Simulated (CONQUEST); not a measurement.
TiH:

```xyz
4
Lattice="2.9475 0.0000 0.0000 0.0000 2.9475 0.0000 0.0000 0.0000 4.5681" Properties=species:S:1:pos:R:3 pbc="T T T"
Ti    1.4737    0.0000    0.0000
Ti    0.0000    1.4737    2.2841
H     0.0000    0.0000    1.1420
H     0.0000    0.0000    3.4261
```

The cell comes from a database or a generator and needn't be the stable form of this composition.

```yaml
Program: CONQUEST 1.3
Task: single point
Functional: PBE
Potentials_or_basis: PseudoDojo NC PBE, DZP, grid cutoff 150 Ha
k_mesh: 9 × 9 × 6
Occupations: fermi-dirac, width 0.05 eV
Spin: no spin polarisation
```

On this cell: pressure 2.4 GPa; largest force under 0.003 eV/Å; band gap on the k mesh none (metal or under the smearing width).

The same run follows on a disturbed copy (atoms moved at random, drawn with an rms of 0.05 Å):

```
Ti H
1.0
     2.94749    0.00000    0.00000
     0.00000    2.94749    0.00000
     0.00000    0.00000    4.56814
Ti H
2 2
Direct
  0.49962 0.99524 0.00269
  0.01325 0.48690 0.51303
  0.99834 0.00604 0.23745
  0.99336 0.97913 0.75071
```

**Question.** What changes?

**Answer.** The energy (extrapolated to zero smearing) moves by +12.6 meV/atom; pressure 2.7 GPa; largest force 0.637 eV/Å; band gap on the k mesh none (metal or under the smearing width).

Forces in eV/Å, atoms in the order of the input:
```
Ti  -0.047 -0.064 -0.197
Ti  -0.161  0.056 -0.592
H    0.076 -0.200  0.599
H    0.137  0.201  0.186
```

Stress tensor (GPa, compression positive):
```
 3.64 -0.06 -0.41
-0.06  1.38  1.43
-0.41  1.43  2.96
```

Caveats: the basis of atomic orbitals isn't converged, which shifts pressures, moduli and gaps.

Run times: of two timed runs behind this (PBE single point), the shorter took 89 s of wall time and the longer 1.9 min, on one thread of AMD EPYC 9R45 (Zen 5). Launch command: `Conquest`. The hosts were shared with other jobs, which can slow a run.
